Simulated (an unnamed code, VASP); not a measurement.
GaN in VASP and in the unnamed code

POSCAR

```
GaN
1.0
   -0.0038861277      2.0540747177      2.1272065164
    2.0818754774      0.0232740615      2.1000463272
    2.1122385190      2.0572775702     -0.0070889802
Ga N
1 1
Direct
    0.0029060033     -0.0063576140     -0.0067182301
    0.4970939967      0.5063576140      0.5067182301
```

File INCAR.step1:

```
SYSTEM = GaN
PREC = Accurate ; ENCUT = 520
ISMEAR = 0 ; SIGMA = 0.02
LREAL = .False. ; LASPH = .True.
NELM = 100 ; NBANDS = 16
GGA = PE ; ALGO = Normal
EDIFF = 1E-4 ; LWAVE = .True.
LCHARG = .False.
```

The input INCAR.step2:

```
SYSTEM = GaN
PREC = Accurate ; ENCUT = 520
EDIFF = 1E-6 ; ISMEAR = 0
SIGMA = 0.02 ; LREAL = .False.
LASPH = .True. ; NELM = 100
ALGO = Normal ; ISIF = 2
LWAVE = .False. ; LCHARG = .False.
METAGGA = R2SCAN ; LMIXTAU = .True.
NBANDS = 16 ; ISTART = 1
```

Contents of KPOINTS:

```
Automatic mesh
0
Gamma
  12 12 12
  0 0 0
```

Input for the unnamed code:

```yaml
crystal:
  lattice:
    - [-0.0038861277, 2.0540747177, 2.1272065164]
    - [2.0818754774, 0.0232740615, 2.1000463272]
    - [2.112238519, 2.0572775702, -0.0070889802]
  atoms:
    - { symbol: Ga, position: [0.0029060033, -0.006357614, -0.0067182301] }
    - { symbol: "N", position: [0.4970939967, 0.506357614, 0.5067182301] }
basis:
  ecutwfc: 500
kpoints:
  mp_grid: { grid: [12, 12, 12] }
hamiltonian:
  xc: r2scan
scf:
  occupations: { method: gaussian, width: 0.02 }
output:
  forces: true
  stress: true
  eigenvalues: true
  populations: true
```

Change from the starting cell: all atoms moved at random, cell strained at random.

Alike in both runs: task single point; functional r2SCAN; k mesh 12 × 12 × 12; occupations gaussian, width 0.02 eV; no spin polarisation.

|  | VASP | unnamed code |
| --- | --- | --- |
| version | VASP 6.6.1 | unnamed code |
| potentials or method | VASP PAW PBE potentials, release 64 (Ga_d, N) | scalar-relativistic, plane waves, PAW |
| plane-wave cutoff (eV) | 520 | 500 |
| valence electrons in the cell | 18 | 18 |

The unnamed code gave:

* gap on the k mesh at the Fermi level (eV): 1.11
* least direct gap on the mesh (eV): 3.56
* pressure (GPa): 9.2
* largest component of the traceless stress (GPa): 4.39
* rms of the force components (eV/Å): 0.116

Task: What did VASP give for the same quantities?

Result: gap on the k mesh at the Fermi level (eV): 1.08; least direct gap on the mesh (eV): 3.59; pressure (GPa): 10.6; largest component of the traceless stress (GPa): 4.66; rms of the force components (eV/Å): 0.125.

Atom by atom the forces differ by 0.010 eV/Å (rms over components).

Caveats: the PAW data sets were made with another functional, which shifts forces and pressure a little (VASP). A k mesh can miss the band edges.

Time and hardware:

|  | VASP | unnamed code |
| --- | --- | --- |
| wall time | not given | 98 s |
| run on | 1 core | 1 thread |
| processor | AMD EPYC 9R45 (Zen 5) | not recorded |
| launch command | `mpirun -np 1 vasp_std > vasp.out` | `dft run input.yaml --threads 1 --pin off --max-ram 2560MiB --backend cpu --events-out ev --progress --plain --runs-dir out` |

Each run was timed once on a shared host, so it is rough. A run may also have computed things that aren't shown. The unnamed code was a development build.
